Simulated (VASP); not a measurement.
Here is a VASP 6.6.1 calculation.

Contents of INCAR:

```
  PREC = Accurate
  ENCUT = 520
  EDIFF = 1E-7
  ISMEAR = 0
  SIGMA = 0.05
  LREAL = F
  LASPH = T
  NELM = 100
  ALGO = Fast
  ISIF = 2
  LWAVE = F
  LCHARG = T
  GGA = PE
  LELF = T
  LVHAR = T
  NBANDS = 63
```

File KPOINTS:

```
regular mesh
0
Gamma
  1 1 7
```

The input POSCAR:

```
ScS
1.0
   14.2000000000      0.0000000000      0.0000000000
    0.0000000000     14.5000000000      0.0000000000
    0.0000000000      0.0000000000      4.8964171224
Sc S
6 6
Direct
    0.5058119748      0.5056816651      0.0000000000
    0.4815334954      0.3319577628      0.5000000000
    0.5118748289      0.6672124035      0.5000000000
    0.3284022628      0.4819452689      0.5000000000
    0.6707519570      0.5115914221      0.5000000000
    0.3302519402      0.3338024956      0.0000000000
    0.3057511657      0.5047604412      0.0000000000
    0.6935394577      0.4978915524      0.0000000000
    0.3021947884      0.3063217015      0.5000000000
    0.4997017502      0.4997009000      0.5000000000
    0.5048223237      0.3097567995      0.0000000000
    0.4979046214      0.6895207626      0.0000000000
```

Potentials or basis: VASP PAW PBE potentials, release 64 (Sc_sv, S).

Run with:

```console
$ cat potpaw_PBE.64/Sc_sv/POTCAR potpaw_PBE.64/S/POTCAR > POTCAR
$ mpirun -np 1 vasp_std > vasp.out
```

Task: Estimate the band gap on the k mesh.

Result: None (metal or under the smearing width).

Task: Predict the largest force.

Result: 0.024 eV/Å.

Forces on the atoms (eV/Å):
```
Sc  -0.003 -0.003  0.000
Sc   0.008 -0.020  0.000
Sc   0.005  0.023  0.000
Sc  -0.019  0.008  0.000
Sc   0.023  0.005  0.000
Sc  -0.009 -0.009  0.000
S   -0.015  0.018  0.000
S    0.013 -0.004  0.000
S   -0.015 -0.015  0.000
S   -0.001  0.000  0.000
S    0.018 -0.015  0.000
S   -0.004  0.013  0.000
```

The PBE single point behind this (12 atoms in its input) took 11 min (wall time) on one MPI rank of Intel Xeon 6975P-C (Granite Rapids). The host was shared, so the time is rough.
